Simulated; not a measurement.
# NaH: the effect of functional

NaH:

```
Na H
1.0
     0.00000    2.39019    2.39019
     2.39019    0.00000    2.39019
     2.39019    2.39019    0.00000
Na H
1 1
Direct
  0.00000 0.00000 0.00000
  0.50000 0.50000 0.50000
```

The cell isn't the ideal one: volume scaled by 0.94.

Alike in all runs:

| Quantity | Value |
| --- | --- |
| Program | unnamed code |
| Task | single point |
| Potentials or basis | all-electron LAPW, scalar-relativistic |
| Basis error allowed | 0.001 eV/atom |
| k mesh | 9 × 9 × 9 |
| Occupations | fermi-dirac, width 0.05 eV |
| Spin | no spin polarisation |

**Question.** One run gave: gap on the mesh 4.73 eV; pressure 0.2 GPa. Which functional did it use?
A. LDA
B. r2SCAN
C. PBEsol

**Answer.** B.

| functional | cutoff | gap on the mesh (eV) | pressure (GPa) |
| --- | --- | --- | --- |
| LDA | 157 eV (chosen from the basis error) | 3.78 | -1.4 |
| PBEsol | 158 eV (chosen from the basis error) | 3.93 | 0.2 |
| r2SCAN | 159 eV (chosen from the basis error) | 4.73 | 0.2 |

Caveats: an odd mesh through Γ misses points on the zone boundary, where band edges often lie.

Runs at the PBE level aren't shown here.

Wall times with 2 atoms in the input: PBEsol single point, 1.3 s; LDA single point, 1.5 s; r2SCAN single point, 2.2 s. They ran on one thread of Intel Xeon 6975P-C (Granite Rapids). The times give a sense of scale, and aren't a controlled comparison. The hosts were shared, so the times are rough. The program was a development build.
